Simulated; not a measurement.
A run of the program:

Contents of input.yaml:

```yaml
crystal:
  lattice:
    - [4.01245, 0.0, 0.0]
    - [0.0, 4.01245, 0.0]
    - [0.0, 0.0, 4.01245]
  atoms:
    - { symbol: Sc, position: [0.0, 0.0, 0.0] }
    - { symbol: F, position: [0.0, 0.0, 0.5] }
    - { symbol: F, position: [0.0, 0.5, 0.0] }
    - { symbol: F, position: [0.5, 0.0, 0.0] }
hamiltonian:
  xc: rpbe
  pseudopotentials: { kind: paw }
  dispersion: d3bj
kpoints:
  mp_grid: { grid: [7, 7, 7] }
scf:
  occupations: { method: fermi_dirac, width: 0.05 }
output:
  forces: true
  stress: true
relax:
  f_tol: 0.01
  max_steps: 40
  cell: { stress_tol: 0.05 }
```

Potentials or basis: built-in PAW.

The run is started by

```bash
$ dft run input.yaml --threads 2 --pin off --max-ram 5120MiB --backend cpu --events-out ev --progress --plain --runs-dir out
```

Hardware: 2 threads of AMD EPYC 7R43 64-Core Processor (Zen 3) (shared host).

Task: Estimate the wall time of this run.

Result: Wall time 3.6 s on 2 threads of AMD EPYC 7R43 64-Core Processor (Zen 3), on a shared host, peak memory 0.4 GiB. Counts: scf iterations 34, plane waves 1309, k points 20, bands 20, ion steps 6.
